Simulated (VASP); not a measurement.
# MgZnO2 (R-3m) in VASP: single point with LDA

Aim: the single point of MgZnO2 with LDA.

Program: VASP 6.6.1. These are calculated values, not measurements. Logs are shortened: lines on timing, memory, paths and dates and some standing lists are left out, and cuts for length are marked.

### Step 1. Starting point

The structure is trigonal, space group R-3m (No. 166). Conventional cell: a = 3.044 Å, b = 3.044 Å, c = 14.839 Å, α = 90.00°, β = 90.00°, γ = 120.00°. Mg (site symmetry -3m) has 6 O at 2.12 Å as nearest neighbours. Around Zn (site symmetry -3m) lie 6 O at 2.17 Å. Around O (site symmetry 3m) lie 3 Mg at 2.12 Å and 3 Zn at 2.17 Å.

The cell comes from a database or a generator and needn't be the stable form of this composition.

### Step 2. Single point, LDA

Input file INCAR:

```
SYSTEM = MgZnO2
ALGO     = Fast           ! electronic algorithm
EDIFF    = 1E-6           ! SCF threshold, eV
ENCUT    = 520            ! plane-wave cutoff, eV
ISIF     = 2              ! what is computed and relaxed
ISMEAR   = 0              ! smearing method
LASPH    = .TRUE.         ! aspherical terms in the spheres
LCHARG   = .FALSE.        ! write CHGCAR
LREAL    = .FALSE.        ! projectors in reciprocal space
LWAVE    = .FALSE.        ! write WAVECAR
NBANDS   = 21             ! bands
NELM     = 100            ! most SCF steps
PREC     = Accurate       ! precision mode
SIGMA    = 0.01           ! smearing width, eV
```

Input file KPOINTS:

```
k-points
0
G
  7 7 7
  0 0 0
```

Input file POSCAR:

```
MgZnO2
1.0
    1.5218100000      0.8786200000      4.9464700000
   -1.5218100000      0.8786200000      4.9464700000
    0.0000000000     -1.7572400000      4.9464700000
Mg Zn O
1 1 2
Direct
    0.0000000000      0.0000000000      0.0000000000
    0.5000000000      0.5000000000      0.5000000000
    0.2529100000      0.2529100000      0.2529100000
    0.7470900000      0.7470900000      0.7470900000
```

Potentials or basis: VASP PAW LDA potentials, release 64 (Mg, Zn, O).

The run is started by

```
$ cat potpaw_LDA.64/Mg/POTCAR potpaw_LDA.64/Zn/POTCAR potpaw_LDA.64/O/POTCAR > POTCAR
$ mpirun -np 1 vasp_std > vasp.out
```

OUTCAR:

```text
SYSTEM = MgZnO2
   EDIFF = 1E-6
   ENCUT = 520
   ISIF = 2
   ISMEAR = 0
   LASPH = .TRUE.
   LREAL = .FALSE.
   NELM = 100
   PREC = Accurate

 ion  position               nearest neighbor table
   1  0.000  0.000  0.000-   4 2.12   4 2.12   3 2.12   3 2.12   4 2.12   3 2.12   2 3.03   2 3.03
                             2 3.03   2 3.03   2 3.03   2 3.03
   2  0.500  0.500  0.500-   3 2.17   3 2.17   4 2.17   4 2.17   3 2.17   4 2.17   1 3.03   1 3.03
                             1 3.03   1 3.03   1 3.03   1 3.03
   3  0.253  0.253  0.253-   1 2.12   1 2.12   1 2.12   2 2.17   2 2.17   2 2.17
   4  0.747  0.747  0.747-   1 2.12   1 2.12   1 2.12   2 2.17   2 2.17   2 2.17

  LATTYP: Found a trigonal (rhomboedric) cell.
 ALAT       =     5.2493279800
 COS(alpha) =     0.8319086921

  Lattice vectors:

 A1 = (   1.5218100000,   0.8786200000,   4.9464700000)
 A2 = (  -1.5218100000,   0.8786200000,   4.9464700000)
 A3 = (   0.0000000000,  -1.7572400000,   4.9464700000)

Analysis of symmetry for initial positions (statically):
=====================================================================
 Subroutine PRICEL returns:
 Original cell was already a primitive cell.

 Routine SETGRP: Setting up the symmetry group for a
 trigonal (rhombohedral) supercell.

 Subroutine GETGRP returns: Found 12 space group operations
 (whereof 12 operations were pure point group operations)
 out of a pool of 12 trial point group operations.

The static configuration has the point symmetry D_3d.

Analysis of symmetry for dynamics (positions and initial velocities):
=====================================================================
 Subroutine PRICEL returns:
 Original cell was already a primitive cell.

 Routine SETGRP: Setting up the symmetry group for a
 trigonal (rhombohedral) supercell.

 Subroutine GETGRP returns: Found 12 space group operations
 (whereof 12 operations were pure point group operations)
 out of a pool of 12 trial point group operations.

The dynamic configuration has the point symmetry D_3d.

 Subroutine INISYM returns: Found 12 space group operations
 (whereof 12 operations are pure point group operations),
 and found     1 'primitive' translations

----------------------------------------------------------------------------------------

                                     Primitive cell

  volume of cell :      39.6833

  direct lattice vectors                    reciprocal lattice vectors
     1.521810000  0.878620000  4.946470000     0.328556127  0.189691410  0.067388124
    -1.521810000  0.878620000  4.946470000    -0.328556127  0.189691410  0.067388124
     0.000000000 -1.757240000  4.946470000     0.000000000 -0.379382820  0.067388124

  length of vectors
     5.249327980  5.249327980  5.249329279     0.385322098  0.385322098  0.385321273

  position of ions in fractional coordinates (direct lattice)
     0.000000000  0.000000000  0.000000000
     0.500000000  0.500000000  0.500000000
     0.252910000  0.252910000  0.252910000
     0.747090000  0.747090000  0.747090000

  ion indices of the primitive-cell ions
   primitive index   ion index
                 1           1
                 2           2
                 3           3
                 4           4

----------------------------------------------------------------------------------------

 KPOINTS: k-points

Automatic generation of k-mesh.
 Grid dimensions read from file:
 generate k-points for:    7    7    7

 Generating k-lattice:

  Cartesian coordinates                     Fractional coordinates (reciprocal lattice)
     0.046936590  0.027098773  0.009626875     0.142857143  0.000000000  0.000000000
    -0.046936590  0.027098773  0.009626875     0.000000000  0.142857143  0.000000000
     0.000000000 -0.054197546  0.009626875     0.000000000  0.000000000  0.142857143

  Length of vectors
     0.055046014  0.055046014  0.055045896

  Shift w.r.t. Gamma in fractional coordinates (k-lattice)
     0.000000000  0.000000000  0.000000000

 Subroutine IBZKPT returns following result:
 ===========================================

 Found     44 irreducible k-points:

 Following reciprocal coordinates:
            Coordinates               Weight
  0.000000  0.000000  0.000000      1.000000
  0.142857  0.000000  0.000000      6.000000
  0.285714 -0.000000 -0.000000      6.000000
  0.428571 -0.000000  0.000000      6.000000
  0.142857  0.142857  0.000000      6.000000
  0.285714  0.142857  0.000000     12.000000
[... 16 lines left out ...]
  0.285714  0.285714  0.142857      6.000000
  0.428571  0.285714  0.142857     12.000000
 [... further k-points ...]
   k-points           NKPTS =     44   k-points in BZ     NKDIM =     44   number of bands    NBANDS=     21
   number of dos      NEDOS =    301   number of ions     NIONS =      4
   total plane-waves  NPLWV =  64000
   dimension x,y,z NGX =    40 NGY =   40 NGZ =   40
   dimension x,y,z NGXF=    80 NGYF=   80 NGZF=   80
   ions per type =               1   1   2
   NGX,Y,Z   is equivalent  to a cutoff of  12.67, 12.67, 12.67 a.u.
   NGXF,Y,Z  is equivalent  to a cutoff of  25.34, 25.34, 25.34 a.u.
 SYSTEM =  MgZnO2
   PREC   = accura    normal or accurate (medium, high low for compatibility)
   ISTART =      0    job   : 0-new  1-cont  2-samecut
   ICHARG =      2    charge: 1-file 2-atom 10-const
   ISPIN  =      1    spin polarized calculation?
   LNONCOLLINEAR =      F non collinear calculations
   LSORBIT =      F    spin-orbit coupling
   LASPH  =      T    aspherical Exc in radial PAW
   ENCUT  =  520.0 eV  38.22 Ry    6.18 a.u.   9.76  9.76  9.76*2*pi/ulx,y,z
   NELM   =    100;   NELMIN=  2; NELMDL= -5     # of ELM steps
   EDIFF  = 0.1E-05   stopping-criterion for ELM
   LREAL  =      F    real-space projection
[... 7 lines left out ...]
   TEBEG  =    0.0;   TEEND  =   0.0 temperature during run
   PSTRESS=    0.0 pullay stress
   NELECT =      26.0000    total number of electrons
   NUPDOWN=      -1.0000    fix difference up-down
   EMIN   =  10.00;   EMAX   =-10.00  energy-range for DOS
   EFERMI =   0.00;   METHOD = LEGACY
   ISMEAR =     0;   SIGMA  =   0.01  broadening in eV -4-tet -1-fermi 0-gaus
   EFERMI_NEDOS =   21; number of points for ismear=-14 and -15
   IALGO  =     68    algorithm
   IMIX   =      4    mixing-type and parameters
     AMIX     =   0.40;   BMIX     =  1.00
     AMIX_MAG =   1.60;   BMIX_MAG =  1.00
  volume/ion in A,a.u.               =       9.92        66.95
  Fermi-wavevector in a.u.,A,eV,Ry     =   1.421881  2.686965 27.507516  2.021745
  Thomas-Fermi vector in A             =   2.542644
   LORBIT       =      0    0 simple, 1 ext, 2 COOP (PROOUT), +10 PAW based schemes
   GGA     = CA    functional components
   LHFCALC =     F    Hartree Fock is set to
   AEXX    =    0.0000 exact exchange contribution
   IVDW    =     0    specifies the selected vdW correction
   LEPSILON=     F    determine dielectric tensor
   LRPA    =     F    only Hartree local field effects (RPA)
 non-spin polarized calculation
 RMM-DIIS sequential band-by-band and
 Gauss-broadening in eV      SIGMA  =   0.01
  energy-cutoff  :      520.00
  volume of cell :       39.68
 maximum number of plane-waves:      1081
   NGX = 19   NGY = 19   NGZ = 19

 number of electron      26.0000006 magnetization

 Free energy of the ion-electron system (eV)
  ---------------------------------------------------
  ext. energy  EPLUGINS =         0.00000000
  ---------------------------------------------------
  free energy    TOTEN  =       -23.77214914 eV

  energy without entropy =      -23.77214914  energy(sigma->0) =      -23.77214914

 E-fermi :   2.3746     XC(G=0): -12.0176

 val. band max:        2.3231532991   @ k =   0.4286   0.4286   0.4286
 cond. band min:       4.6712853492   @ k =   0.0000   0.0000   0.0000
 fundamental gap:      2.3481320501
 Fermi energy:         2.3746108675

 k-point     1 :       0.0000    0.0000    0.0000
  band No.  band energies     occupation
      1     -15.0731      2.00000
      2     -13.7536      2.00000
      3      -3.7908      2.00000
      4      -2.5428      2.00000
      5      -2.5428      2.00000
      6      -1.9655      2.00000
[... 13 lines left out ...]
     20      18.4442      0.00000
     21      18.4443      0.00000

 k-point     2 :       0.1429    0.0000    0.0000
  band No.  band energies     occupation
      1     -14.8792      2.00000
      2     -13.7026      2.00000
      3      -3.5059      2.00000
      4      -2.5819      2.00000
      5      -2.4816      2.00000
      6      -2.0535      2.00000
[... 13 lines left out ...]
     20      18.4312      0.00000
     21      18.5267      0.00000

 k-point     3 :       0.2857   -0.0000   -0.0000
  band No.  band energies     occupation
      1     -14.3906      2.00000
      2     -13.5964      2.00000
      3      -3.0236      2.00000
      4      -2.5735      2.00000
      5      -2.4363      2.00000
      6      -2.3840      2.00000
[... 13 lines left out ...]
     20      16.4881      0.00000
     21      18.7475      0.00000
[... 457 lines left out ...]
 k-point    23 :       0.2857    0.2857    0.1429
  band No.  band energies     occupation
      1     -14.7452      2.00000
      2     -13.8792      2.00000
      3      -3.2268      2.00000
      4      -2.6059      2.00000
      5      -2.4669      2.00000
      6      -2.0641      2.00000
[... 13 lines left out ...]
     20      17.9283      0.00000
     21      18.8853      0.00000

 k-point    24 :       0.4286    0.2857    0.1429
  band No.  band energies     occupation
      1     -14.3884      2.00000
      2     -13.7997      2.00000
      3      -3.0144      2.00000
      4      -2.5542      2.00000
      5      -2.4785      2.00000
      6      -2.1773      2.00000
[... 13 lines left out ...]
     20      16.9931      0.00000
     21      18.0793      0.00000

 [... further k-points ...]

------------------------ aborting loop because EDIFF is reached ----------------------------------------

  FORCE on cell =-STRESS in cart. coord.  units (eV):
  Direction    XX          YY          ZZ          XY          YZ          ZX
  --------------------------------------------------------------------------------------
  -------------------------------------------------------------------------------------
  Total       -3.2453728     -3.2453919     -3.3866242      0.0000000     -0.0000000      0.0000000
  in kB     -131.0288801   -131.0296517   -136.7317725      0.0000000     -0.0000000      0.0000000
  external PRESSURE =    -132.9301015 kB  Pullay stress =       0.0000000 kB

 VOLUME and BASIS-vectors are now :
 -----------------------------------------------------------------------------
  energy-cutoff  :      520.00
  volume of cell :       39.68
      direct lattice vectors                 reciprocal lattice vectors
     1.521810000  0.878620000  4.946470000     0.328556127  0.189691410  0.067388124
    -1.521810000  0.878620000  4.946470000    -0.328556127  0.189691410  0.067388124
     0.000000000 -1.757240000  4.946470000     0.000000000 -0.379382820  0.067388124

 POSITION                                       TOTAL-FORCE (eV/Angst)
 -----------------------------------------------------------------------------------
      0.00000      0.00000      0.00000        -0.000000      0.000000     -0.000000
      0.00000      0.00000      7.41970         0.000000      0.000000     -0.000000
      0.00000      0.00000      3.75304        -0.000000      0.000000     -0.208585
      0.00000      0.00000     11.08637        -0.000000     -0.000000      0.208585
 -----------------------------------------------------------------------------------
    total drift:                                0.000000      0.000000      0.000000

  FREE ENERGIE OF THE ION-ELECTRON SYSTEM (eV)
  ---------------------------------------------------
  free  energy   TOTEN  =       -23.7721491382 eV

  energy  without entropy=      -23.7721491382  energy(sigma->0) =      -23.77214914
```

Run time: 37 s. Hardware: 1 thread of Intel Xeon 6975P-C (Granite Rapids), shared host; peak memory 0.22 GiB.

What came out:

- Free energy: -23.7721 eV
- Pressure: -13.3 GPa
- Largest force: 0.209 eV/Å
- Band gap on the k mesh: 2.35 eV, indirect (least direct gap 2.66 eV)

Forces on the atoms (eV/Å):
```
Mg   0.000  0.000  0.000
Zn   0.000  0.000  0.000
O    0.000  0.000 -0.209
O    0.000  0.000  0.209
```

Caveat: an odd mesh through Γ misses points on the zone boundary, where band edges often lie. A hybrid or GW would open this gap; LDA tends to underestimate it.
